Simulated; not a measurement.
SrTl: one atom moved over a plane

The calculation used DFT PBEsol, scalar-relativistic, plane waves, PAW. Settings: plane waves to 420 eV, k-mesh 12×12×12 (Γ-centred), Gaussian smearing 0.15 eV. Spin–orbit coupling is left out, which can shift energies with elements as heavy as these. No spin polarisation. Energies are free energies at this smearing, counted from the undisturbed cell; pressure is positive in compression.

The starting cell (as given, not relaxed at this level; it stands at -0.3 GPa, and it needn't be the usual structure):

```yaml
crystal:
  lattice:
    - [4.03200, 0.00000, 0.00000]
    - [0.00000, 4.03200, 0.00000]
    - [0.00000, 0.00000, 4.03200]
  atoms:
    - { symbol: Sr, position: [0.00000, 0.00000, 0.00000] }
    - { symbol: Tl, position: [0.50000, 0.50000, 0.50000] }
```

Atom 1 (Sr) is moved by p along (0.707, 0.707, 0.000) and q along (0.000, 0.000, 1.000) (Å), all else fixed. Points are written (p, q).

Energy above the undisturbed cell in eV/cell (a dash: not computed):

```
 p \ q  -0.300  -0.150  0.000  0.150  0.300
-0.300    0.19    0.11   0.09   0.11   0.19
-0.150    0.11    0.04   0.02   0.04   0.11
 0.000    0.09    0.02   0.00   0.02   0.09
 0.150    0.11    0.04   0.02   0.04   0.11
 0.300    0.19    0.11   0.09   0.11   0.19
```

Pressure in GPa:

```csv
p \ q,-0.300,-0.150,0.000,0.150,0.300
-0.300,1.0,0.5,0.3,0.5,1.0
-0.150,0.5,0.0,-0.2,0.0,0.5
0.000,0.3,-0.2,-0.3,-0.2,0.3
0.150,0.5,0.0,-0.2,0.0,0.5
0.300,1.0,0.5,0.3,0.5,1.0
```

Cost: 9 of the runs behind this (PBEsol single point; inputs of 2 atoms) took 7.2 to 52 s of wall time each (median 33 s), on one thread of Arm Neoverse V1. Launch command: `dft run input.yaml --threads 1 --pin off --max-ram 2560MiB --backend cpu --events-out ev --progress --plain --runs-dir out`. The hosts were shared, so the times are rough. The program was a development build.
